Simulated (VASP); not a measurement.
A run of VASP 6.6.1 is set up as follows.

File INCAR:

```
SYSTEM = TiMo
ALGO = Normal
EDIFF = 1E-7
ENCUT = 520
GGA = PS
ISIF = 2
ISMEAR = -1
LASPH = .TRUE.
LCHARG = .FALSE.
LREAL = .FALSE.
LWAVE = .FALSE.
NBANDS = 20
NELM = 60
PREC = Accurate
SIGMA = 0.05
```

File KPOINTS:

```
k-points
0
G
  10 10 6
  0 0 0
```

POSCAR

```
TiMo
1.0
    1.5935720000     -2.3604228448      0.0000000000
    1.5935720000      2.3604228448      0.0000000000
    0.0000000000      0.0000000000      4.2507215034
Mo Ti
1 1
Direct
    0.0084200000      0.0048070000      0.0056310000
    0.5007300000      0.4916300000      0.4988790000
```

Potentials or basis: VASP PAW PBE potentials, release 64 (Mo_sv, Ti_sv).

Launch:

```bash
$ cat potpaw_PBE.64/Mo_sv/POTCAR potpaw_PBE.64/Ti_sv/POTCAR > POTCAR
$ mpirun -np 1 vasp_std > vasp.out
```

(1) What does it give for the band gap on the k mesh?

(2) Estimate the pressure.

(3) Predict the largest force.

## Answers

(1) none (metal or under the smearing width).

(2) -6.5 GPa.

(3) 0.252 eV/Å.

Caveat: the PAW data sets were made with another functional, which shifts forces and pressure a little.

Timing: the PBEsol single point behind this (2 atoms in its input) took 1.8 min of wall time on one MPI rank of Intel Xeon Platinum 8488C (Sapphire Rapids). The host was shared, so the time is rough.
